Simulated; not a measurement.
**SrZrO3: the cell at several levels of theory**

How does the equilibrium cell of SrZrO3 (database structure) depend on the functional? It is relaxed with PBE, r2SCAN and PBEsol.

Program: an electronic-structure code. PAW datasets, plane waves, zero pressure. No spin polarisation and no zero-point or thermal motion.

### 1 The system as given

The symmetry is Pm-3m (No. 221, cubic); conventional cell a = 4.198 Å, 14.79 Å³ an atom. Near Sr stand 12 O at 2.97 Å; near Zr stand 6 O at 2.10 Å; near O stand 2 Zr at 2.10 Å and 4 Sr at 2.97 Å.

The structure in full:

```xyz
5
Lattice="4.1976 0.0000 0.0000 0.0000 4.1976 0.0000 0.0000 0.0000 4.1976" Properties=species:S:1:pos:R:3 pbc="T T T"
Sr    2.0988    2.0988    2.0988
Zr    0.0000    0.0000    0.0000
O     0.0000    2.0988    0.0000
O     0.0000    0.0000    2.0988
O     2.0988    0.0000    0.0000
```

### 2 PBE: cell and atoms

The input, input.yaml:

```yaml
crystal:
  lattice:
    - [4.197594, 0.0, 0.0]
    - [0.0, 4.197594, 0.0]
    - [0.0, 0.0, 4.197594]
  atoms:
    - { symbol: Sr, position: [0.5, 0.5, 0.5] }
    - { symbol: Zr, position: [0.0, 0.0, 0.0] }
    - { symbol: O, position: [0.0, 0.5, 0.0] }
    - { symbol: O, position: [0.0, 0.0, 0.5] }
    - { symbol: O, position: [0.5, 0.0, 0.0] }
kpoints:
  mp_grid: { grid: [6, 6, 6] }
hamiltonian:
  xc: pbe
scf:
  occupations: { method: fermi_dirac, width: 0.02 }
relax:
  f_tol: 0.005
  cell: {}
```

Launch:

```bash
$ dft run input.yaml --threads 4 --pin off --max-ram 6451MiB --backend cpu --events-out ev --progress --plain --runs-dir out
```

The log of the run:

```text
Warning: RAYON_NUM_THREADS=4 ignored (pool sized by the plan → 4); use --threads N
Engine: dft, aarch64-unknown-linux-gnu
Pseudopotentials: kind: paw
Pseudopotential: Sr, paw, valence charge 10, recommended cutoff 420 eV (normal), Sr.paw
Pseudopotential: Zr, paw, valence charge 12, recommended cutoff 420 eV (normal), Zr.paw
Pseudopotential: O, paw, valence charge 6, recommended cutoff 420 eV (normal), O.paw
Functional definition: PBE
  parameter kappa = 0.804
  parameter beta = 0.06672455060314922
  exchange = pbe_x(kappa = kappa, mu = beta*pi^2/3)
  correlation = pbe_c(beta = beta)
Crystal: 5 atoms, lattice volume = 73.961 Å³
Basis set: ecut = 420 eV, 1419 PW (Γ), exchange–correlation on 60×60×60 points (8 copies of the dense FFT grid, shifted against one another)
Bands: 25, of which v1, the nominal top of the filled ones, is band 20 counted from 1 (19 counted from 0)
Symmetry: 48 space group operations
Space group: Pm-3m (ITA 221), of the structure as read, at distance tolerance 4.2e-5 Å
k-points: 20 of 216
Non-local potential: Sr, projectors of the file, l = 0: 3, l = 1: 2, l = 2: 2
Non-local potential: Zr, projectors of the file, l = 0: 3, l = 1: 2, l = 2: 2, l = 3: 2
Non-local potential: O, projectors of the file, l = 0: 2, l = 1: 2, l = 2: 1
PAW form: soft (Blöchl's): semilocal exchange-correlation on the pseudo side does not see the compensation charge
PAW one-centre angular grid: Sr, 110 points (default); XC on 64 Gauss nodes
PAW one-centre angular grid: Zr, 590 points (default); XC on 64 Gauss nodes
PAW one-centre angular grid: O, 110 points (default); XC on 64 Gauss nodes
Initial density: superposition of atomic densities (neutral atoms: chi_scale 0, normalization atom), corrected by the library's trained network
Initial wavefunctions: pseudopotential atomic-orbital guess
Functional: x = pbe(κ = 0.804, μ = 0.2195149727645171), c = pbe(β = 0.06672455060314922)
SCF iter   1: F=—  HF=-9439.146484 eV  |F-HF|=—  |Δ(HF+E_count)|=         —  Δρ=9.70e-4  dr2=8.76e-4  ethr=1.77e-3  ⟨swp⟩=8.2  Hψ=2851  notcnv=0
preconditioner: auto → Resta (q_TF=auto, 2.463 Å⁻¹)  ε∞=3.6  [insulator: Δε(μ)=3.261 eV  Ē_g=16.121 eV  σ=0.020 eV  W_gap=1.00  n_scr=18 (ndim 8)  ℏωp=25.9 eV  f_vac=0.003  D(μ)=0.00/eV (n_scr^D=0)  ε∞_Penn≈3.6]
SCF iter   2: F=—  HF=-9439.149216 eV  |F-HF|=—  |Δ(HF+E_count)|=   2.73e-3  Δρ=6.77e-4  dr2=3.12e-4  ethr=2.19e-6  ⟨swp⟩=3.0  Hψ=1255  notcnv=0  defer=2
SCF iter   3: F=—  HF=-9439.149248 eV  |F-HF|=—  |Δ(HF+E_count)|=   3.15e-5  Δρ=3.52e-4  dr2=4.68e-5  ethr=7.80e-7  ⟨swp⟩=2.0  Hψ=758  notcnv=0  defer=3
SCF iter   4: F=—  HF=-9439.149182 eV  |F-HF|=—  |Δ(HF+E_count)|=   6.59e-5  Δρ=1.30e-4  dr2=6.31e-6  ethr=1.17e-7  ⟨swp⟩=2.0  Hψ=708  notcnv=0  defer=3
SCF iter   5: F=—  HF=-9439.149194 eV  |F-HF|=—  |Δ(HF+E_count)|=   1.26e-5  Δρ=1.79e-5  dr2=2.21e-7  ethr=1.58e-8  ⟨swp⟩=2.0  Hψ=783  notcnv=0  defer=3
SCF iter   6: F=-9439.149194 eV  HF=-9439.149194 eV  |F-HF|=6.18e-9  |Δ(HF+E_count)|=   2.35e-7  Δρ=6.39e-6  dr2=3.45e-8  ethr=2.50e-10  ⟨swp⟩=4.8  Hψ=1845  notcnv=0
SCF 1 converged in 6 iterations: F = -9439.149194 eV  dr2 = 3.45e-8
relax step   1: F+E_penalty+E_count = -9439.14919441 eV  Δ(F+E_penalty+E_count) = +0.000e0 eV  max|allowed force component| = 1.022e-28 eV/Å  Δτ_max = 0.0000 Å  P = -2.679 GPa  Ω = 73.961 Å³  (6 SCF iters, dr2 threshold 1.00e-7 eV, accepted)
Crystal: 5 atoms, lattice volume = 72.118 Å³
Basis set: ecut = 420 eV, 1365 PW (Γ), exchange–correlation on 60×60×60 points (8 copies of the dense FFT grid, shifted against one another)
Initial density: handed on by an earlier stage of this run
Initial wavefunctions: those handed on with the density
iter 1 solved again at ethr=8.31e-6 eV; its pass at ethr=3.10e-3 eV (dr2=3.32e-3 eV) is discarded
SCF iter   1: F=—  HF=-9439.164718 eV  |F-HF|=—  |Δ(HF+E_count)|=         —  Δρ=2.52e-3  dr2=3.51e-3  ethr=8.31e-6  ⟨swp⟩=1.7  Hψ=2847  notcnv=0
preconditioner: auto → Resta (q_TF=auto, 2.473 Å⁻¹)  ε∞=3.6  [insulator: Δε(μ)=3.336 eV  Ē_g=16.250 eV  σ=0.020 eV  W_gap=1.00  n_scr=18 (ndim 8)  ℏωp=26.2 eV  f_vac=0.001  D(μ)=0.00/eV (n_scr^D=0)  ε∞_Penn≈3.6]
SCF iter   2: F=—  HF=-9439.163842 eV  |F-HF|=—  |Δ(HF+E_count)|=   8.76e-4  Δρ=9.80e-4  dr2=6.42e-4  ethr=8.31e-6  ⟨swp⟩=2.0  Hψ=820  notcnv=0
SCF iter   3: F=—  HF=-9439.163734 eV  |F-HF|=—  |Δ(HF+E_count)|=   1.08e-4  Δρ=5.00e-4  dr2=1.53e-4  ethr=1.61e-6  ⟨swp⟩=2.5  Hψ=769  notcnv=0
SCF iter   4: F=—  HF=-9439.163635 eV  |F-HF|=—  |Δ(HF+E_count)|=   9.97e-5  Δρ=1.14e-4  dr2=6.94e-6  ethr=3.83e-7  ⟨swp⟩=2.0  Hψ=785  notcnv=0
SCF iter   5: F=-9439.163643 eV  HF=-9439.163643 eV  |F-HF|=3.18e-7  |Δ(HF+E_count)|=   8.36e-6  Δρ=1.73e-5  dr2=1.60e-7  ethr=1.25e-9  ⟨swp⟩=3.7  Hψ=2197  notcnv=0
SCF 2 converged in 5 iterations: F = -9439.163643 eV  dr2 = 1.60e-7
relax step   2: F+E_penalty+E_count = -9439.16364327 eV  Δ(F+E_penalty+E_count) = -1.445e-2 eV  max|allowed force component| = 3.031e-30 eV/Å  Δτ_max = 0.0000 Å  P = +1.211 GPa  Ω = 72.118 Å³  energy of the carried Pulay correction = +5.541e-3 eV  (5 SCF iters, dr2 threshold 5.00e-7 eV, accepted)
Crystal: 5 atoms, lattice volume = 72.682 Å³
iter 1 solved again at ethr=1.20e-6 eV; its pass at ethr=3.10e-3 eV (dr2=4.79e-4 eV) is discarded
SCF iter   1: F=—  HF=-9439.164192 eV  |F-HF|=—  |Δ(HF+E_count)|=         —  Δρ=8.00e-4  dr2=3.51e-4  ethr=1.20e-6  ⟨swp⟩=2.2  Hψ=2781  notcnv=0
preconditioner: auto → Resta (q_TF=auto, 2.470 Å⁻¹)  ε∞=3.6  [insulator: Δε(μ)=3.324 eV  Ē_g=16.206 eV  σ=0.020 eV  W_gap=1.00  n_scr=18 (ndim 8)  ℏωp=26.1 eV  f_vac=0.003  D(μ)=0.00/eV (n_scr^D=0)  ε∞_Penn≈3.6]
SCF iter   2: F=—  HF=-9439.164007 eV  |F-HF|=—  |Δ(HF+E_count)|=   1.85e-4  Δρ=3.06e-4  dr2=6.31e-5  ethr=8.77e-7  ⟨swp⟩=2.0  Hψ=723  notcnv=0
SCF iter   3: F=—  HF=-9439.163995 eV  |F-HF|=—  |Δ(HF+E_count)|=   1.23e-5  Δρ=1.57e-4  dr2=1.50e-5  ethr=1.58e-7  ⟨swp⟩=2.5  Hψ=773  notcnv=0
SCF iter   4: F=—  HF=-9439.163994 eV  |F-HF|=—  |Δ(HF+E_count)|=   5.71e-7  Δρ=3.34e-5  dr2=5.86e-7  ethr=3.76e-8  ⟨swp⟩=2.0  Hψ=785  notcnv=0
SCF iter   5: F=-9439.163995 eV  HF=-9439.163995 eV  |F-HF|=2.67e-8  |Δ(HF+E_count)|=   6.65e-7  Δρ=5.16e-6  dr2=1.50e-8  ethr=1.25e-9  ⟨swp⟩=4.0  Hψ=1772  notcnv=0
SCF 3 converged in 5 iterations: F = -9439.163995 eV  dr2 = 1.50e-8
relax step   3: F+E_penalty+E_count = -9439.16399484 eV  Δ(F+E_penalty+E_count) = -3.516e-4 eV  max|allowed force component| = 1.065e-29 eV/Å  Δτ_max = 0.0000 Å  P = -0.032 GPa  Ω = 72.682 Å³  energy of the carried Pulay correction = +3.831e-3 eV  (5 SCF iters, dr2 threshold 5.00e-7 eV, accepted)
Initial wavefunctions: pseudopotential atomic-orbital guess (no wavefunctions were taken with the density)
iter 1 solved again at ethr=1.59e-6 eV; its pass at ethr=3.10e-3 eV (dr2=6.38e-4 eV) is discarded
SCF iter   1: F=—  HF=-9439.160617 eV  |F-HF|=—  |Δ(HF+E_count)|=         —  Δρ=1.25e-4  dr2=1.77e-6  ethr=1.59e-6  ⟨swp⟩=3.0  Hψ=4091  notcnv=0
eigensolver tolerance schedule: the retry pair's looser diagonalisation over-reported the residual by 359.68 of it (diagonalisation noise at 0.23 of the residual, at the tolerance the schedule requests for it); recorded, not acted on — ethr = c·dr2/N_el stays at c = 1.0e-1
preconditioner: auto → Resta (q_TF=auto, 2.470 Å⁻¹)  ε∞=3.6  [insulator: Δε(μ)=3.322 eV  Ē_g=16.208 eV  σ=0.020 eV  W_gap=1.00  n_scr=18 (ndim 8)  ℏωp=26.1 eV  f_vac=0.003  D(μ)=0.00/eV (n_scr^D=0)  ε∞_Penn≈3.6]
SCF iter   2: F=—  HF=-9439.160517 eV  |F-HF|=—  |Δ(HF+E_count)|=   1.00e-4  Δρ=5.91e-5  dr2=6.66e-7  ethr=4.42e-9  ⟨swp⟩=2.9  Hψ=934  notcnv=0
SCF iter   3: F=—  HF=-9439.160518 eV  |F-HF|=—  |Δ(HF+E_count)|=   5.64e-7  Δρ=2.89e-5  dr2=7.77e-8  ethr=1.66e-9  ⟨swp⟩=2.0  Hψ=663  notcnv=0
SCF iter   4: F=—  HF=-9439.160518 eV  |F-HF|=—  |Δ(HF+E_count)|=   2.05e-7  Δρ=1.87e-6  dr2=9.56e-10  ethr=1.94e-10  ⟨swp⟩=2.0  Hψ=794  notcnv=0
SCF iter   5: F=—  HF=-9439.160518 eV  |F-HF|=—  |Δ(HF+E_count)|=   1.39e-9  Δρ=7.62e-7  dr2=1.88e-10  ethr=2.39e-12  ⟨swp⟩=2.2  Hψ=740  notcnv=0
SCF iter   6: F=-9439.160518 eV  HF=-9439.160518 eV  |F-HF|=1.82e-11  |Δ(HF+E_count)|=  3.97e-10  Δρ=1.17e-7  dr2=1.06e-11  ethr=1.00e-12  ⟨swp⟩=5.0  Hψ=1947  notcnv=0
SCF 4 converged in 6 iterations: F = -9439.160518 eV  dr2 = 1.06e-11
relax step   4: F+E_penalty+E_count = -9439.16051785 eV  Δ(F+E_penalty+E_count) = +3.477e-3 eV  max|allowed force component| = 1.575e-29 eV/Å  Δτ_max = 0.0000 Å  P = -0.119 GPa  Ω = 72.682 Å³  stress off target by 1.19e-1 GPa  SCF on the basis re-selected at this cell (its energy is not comparable with the rows above)  (6 SCF iters)
basis re-selected at this cell: Δ(F+E_penalty+E_count) = +3.477e-3 eV, ΔP = -0.087 GPa vs the last step (what re-selecting the basis moved, of the pressure what is left beyond the Pulay correction that the steps carried, after the strain that the cell walked since its last selection, with what the two solves' SCF thresholds leave and, on support functions, any second-order correction that the steps lacked; it is no measure of the basis error at this ecutwfc). This SCF's stress stands 1.19e-1 GPa from its target on what of the cell is left free (relax.cell.stress_tol is 5.00e-2 GPa) and its largest allowed force component is 1.58e-29 eV/Å (relax.f_tol is 5.00e-3 eV/Å): not within both, so this SCF does not close the relaxation
Crystal: 5 atoms, lattice volume = 72.627 Å³
iter 1 solved again at ethr=1.04e-8 eV; its pass at ethr=3.10e-3 eV (dr2=4.16e-6 eV) is discarded
SCF iter   1: F=—  HF=-9439.160804 eV  |F-HF|=—  |Δ(HF+E_count)|=         —  Δρ=7.60e-5  dr2=3.15e-6  ethr=1.04e-8  ⟨swp⟩=2.0  Hψ=2769  notcnv=0
preconditioner: auto → Resta (q_TF=auto, 2.470 Å⁻¹)  ε∞=3.6  [insulator: Δε(μ)=3.324 eV  Ē_g=16.211 eV  σ=0.020 eV  W_gap=1.00  n_scr=18 (ndim 8)  ℏωp=26.1 eV  f_vac=0.003  D(μ)=0.00/eV (n_scr^D=0)  ε∞_Penn≈3.6]
SCF iter   2: F=—  HF=-9439.160703 eV  |F-HF|=—  |Δ(HF+E_count)|=   1.01e-4  Δρ=3.09e-5  dr2=5.80e-7  ethr=7.89e-9  ⟨swp⟩=2.0  Hψ=900  notcnv=0
SCF iter   3: F=—  HF=-9439.160703 eV  |F-HF|=—  |Δ(HF+E_count)|=   7.96e-8  Δρ=1.52e-5  dr2=1.37e-7  ethr=1.45e-9  ⟨swp⟩=2.4  Hψ=773  notcnv=0
SCF iter   4: F=-9439.160703 eV  HF=-9439.160703 eV  |F-HF|=6.45e-9  |Δ(HF+E_count)|=   3.93e-9  Δρ=3.55e-6  dr2=5.81e-9  ethr=8.85e-11  ⟨swp⟩=5.0  Hψ=1937  notcnv=0
SCF 5 converged in 4 iterations: F = -9439.160703 eV  dr2 = 5.81e-9
relax step   5: F+E_penalty+E_count = -9439.16070284 eV  Δ(F+E_penalty+E_count) = -1.850e-4 eV  max|allowed force component| = 2.630e-30 eV/Å  Δτ_max = 0.0000 Å  P = -0.002 GPa  Ω = 72.627 Å³  energy of the carried Pulay correction = +1.643e-4 eV  (4 SCF iters, dr2 threshold 3.54e-8 eV, accepted)
iter 1 solved again at ethr=1.64e-6 eV; its pass at ethr=3.10e-3 eV (dr2=6.54e-4 eV) is discarded
SCF iter   1: F=—  HF=-9439.160594 eV  |F-HF|=—  |Δ(HF+E_count)|=         —  Δρ=1.95e-5  dr2=6.06e-8  ethr=1.64e-6  ⟨swp⟩=3.0  Hψ=4091  notcnv=0
eigensolver tolerance schedule: the retry pair's looser diagonalisation over-reported the residual by 10796.74 of it (diagonalisation noise at an unbounded share of the residual, at the tolerance the schedule requests for it); recorded, not acted on — ethr = c·dr2/N_el stays at c = 1.0e-1
SCF iter   2: F=—  HF=-9439.160491 eV  |F-HF|=—  |Δ(HF+E_count)|=   1.02e-4  Δρ=8.42e-6  dr2=2.81e-8  ethr=1.52e-10  ⟨swp⟩=3.9  Hψ=1365  notcnv=0
SCF iter   3: F=—  HF=-9439.160491 eV  |F-HF|=—  |Δ(HF+E_count)|=   2.34e-9  Δρ=5.54e-6  dr2=7.42e-9  ethr=7.01e-11  ⟨swp⟩=2.4  Hψ=659  notcnv=0
SCF iter   4: F=—  HF=-9439.160491 eV  |F-HF|=—  |Δ(HF+E_count)|=   6.21e-9  Δρ=2.02e-6  dr2=2.61e-9  ethr=1.86e-11  ⟨swp⟩=2.4  Hψ=797  notcnv=0
SCF iter   5: F=—  HF=-9439.160491 eV  |F-HF|=—  |Δ(HF+E_count)|=  2.11e-10  Δρ=5.40e-7  dr2=7.76e-11  ethr=6.52e-12  ⟨swp⟩=2.0  Hψ=737  notcnv=0
SCF iter   6: F=-9439.160491 eV  HF=-9439.160491 eV  |F-HF|=1.46e-11  |Δ(HF+E_count)|=  6.91e-11  Δρ=2.89e-7  dr2=1.53e-11  ethr=1.00e-12  ⟨swp⟩=4.5  Hψ=1782  notcnv=0
SCF 6 converged in 6 iterations: F = -9439.160491 eV  dr2 = 1.53e-11
relax step   6: F+E_penalty+E_count = -9439.16049147 eV  Δ(F+E_penalty+E_count) = +2.114e-4 eV  max|allowed force component| = 2.850e-30 eV/Å  Δτ_max = 0.0000 Å  P = -0.005 GPa  Ω = 72.627 Å³  stress off target by 5.04e-3 GPa  SCF on the basis re-selected at this cell (its energy is not comparable with the rows above)  (6 SCF iters)
basis re-selected at this cell: Δ(F+E_penalty+E_count) = +2.114e-4 eV, ΔP = -0.003 GPa vs the last step (what re-selecting the basis moved, of the pressure what is left beyond the Pulay correction that the steps carried, after the strain that the cell walked since its last selection, with what the two solves' SCF thresholds leave and, on support functions, any second-order correction that the steps lacked; it is no measure of the basis error at this ecutwfc). This SCF's stress stands 5.04e-3 GPa from its target on what of the cell is left free (relax.cell.stress_tol is 5.00e-2 GPa) and its largest allowed force component is 2.85e-30 eV/Å (relax.f_tol is 5.00e-3 eV/Å): within both
SCF converged after 6 iterations
Free energy (F): -9439.160491 eV
Harris-Foulkes:  -9439.160491 eV  (|F-HF|=1.46e-11)
Internal energy: -9439.160491 eV  (E = F + TS)
E sigma→0 (E₀):  -9439.160491 eV
Fermi energy:    10.486991 eV
--- Per-component energies (eV) ---
  E_band       = -181.778241
  E_kinetic    = 1107.201662
  E_local      = -2315.619945  (includes V_loc(G=0)·N_el)
  E_nonlocal   = 420.455394
  E_hartree    = 736.052868
  E_xc         = -560.018196
  E_vxc        = -640.123609  (∫ρ·V_xc dr)
  E_paw        = -6121.115584  (= ΣΔE_a)
  E_vpaw       = -225.804957  (= ΣTr[D̂ρ^β])
  E_aug_tail   = 0.007459  (compensation charges beyond the density's cutoff)
  E_ewald      = -2706.124150
  E_smearing   = -0.000000  (= −TS)
  E_closure    = -0.000000  (closes the sum)
  Σ components = -9439.160491   (vs F -9439.160491, Δ=0.00e0)
--- Forces (eV/Å), atoms counted from 1 ---
  atom   1  Sr    -0.00000000    -0.00000000     0.00000000
  atom   2  Zr     0.00000000    -0.00000000    -0.00000000
  atom   3  O     -0.00000000     0.00000000    -0.00000000
  atom   4  O      0.00000000     0.00000000    -0.00000000
  atom   5  O     -0.00000000     0.00000000     0.00000000
  max |Σ_I F_I| component: 4.16e-30 eV/Å
--- Stress (GPa, compression-positive) ---
       -0.005042      -0.000000      -0.000000
       -0.000000      -0.005042      -0.000000
        0.000000      -0.000000      -0.005042
  P = ⅓ Tr σ = -0.0050 GPa (-0.050 kbar)
--- Relaxed structure (4 steps of the walk, 4 accepted, 2 SCFs on fresh bases) ---
  F+E_penalty+E_count = -9439.16049147 eV   max|allowed force component| = 2.850e-30 eV/Å   (the final SCF, on the basis selected at the relaxed cell)
  cell:  # Å, volume = 72.6274 Å³
    - [4.172216285920045, -4.81482486096809e-35, -1.2839532962581572e-34]
    - [-1.7654357823549661e-34, 4.172216285920045, 0.0]
    - [-6.419766481290786e-35, 0.0, 4.172216285920045]
  atoms:
    - { symbol: Sr, position: [0.5, 0.5, 0.5] }
    - { symbol: Zr, position: [-8.319892218786104e-34, 1.2541014006257352e-34, 7.341081369517023e-35] }
    - { symbol: O, position: [-2.661141996449618e-34, 0.5, -3.3646622943610443e-35] }
    - { symbol: O, position: [1.3152770787051948e-34, 1.4070405958241425e-34, 0.5] }
    - { symbol: O, position: [0.5, -3.3340744553220106e-34, -3.3646622943614795e-35] }
```

Wall time 3 s (4 threads of Arm Neoverse V2, shared host); peak memory 0.39 GiB.

Ionic steps:

| step | energy change (meV/atom) | largest force (eV/Å) | pressure (GPa) | volume (Å³/atom) |
| --- | --- | --- | --- | --- |
| 1 | 0.0 | 0.0000 | -2.68 | 14.792 |
| 2 | -2.9 | 0.0000 | 1.21 | 14.424 |
| 3 | -3.0 | 0.0000 | -0.03 | 14.536 |
| 4 | -2.3 | 0.0000 | -0.12 | 14.536 |
| 5 | -2.3 | 0.0000 | 0.00 | 14.525 |
| 6 | -2.3 | 0.0000 | -0.01 | 14.525 |

Step 4 solves the same cell on a plane-wave basis chosen anew, so the energy can jump there without a move.

The table lists every geometry solved, with passes on a fresh basis, whose energies don't compare exactly with the rows above.

```
                       before   after   change
                a (Å)   4.198   4.172  -0.60 %
     volume (Å³/atom)  14.792  14.525  -1.80 %
shortest distance (Å)   2.099   2.086  -0.60 %
          space group   Pm-3m   Pm-3m     same
```

(Part 1 of 3 ends here.)
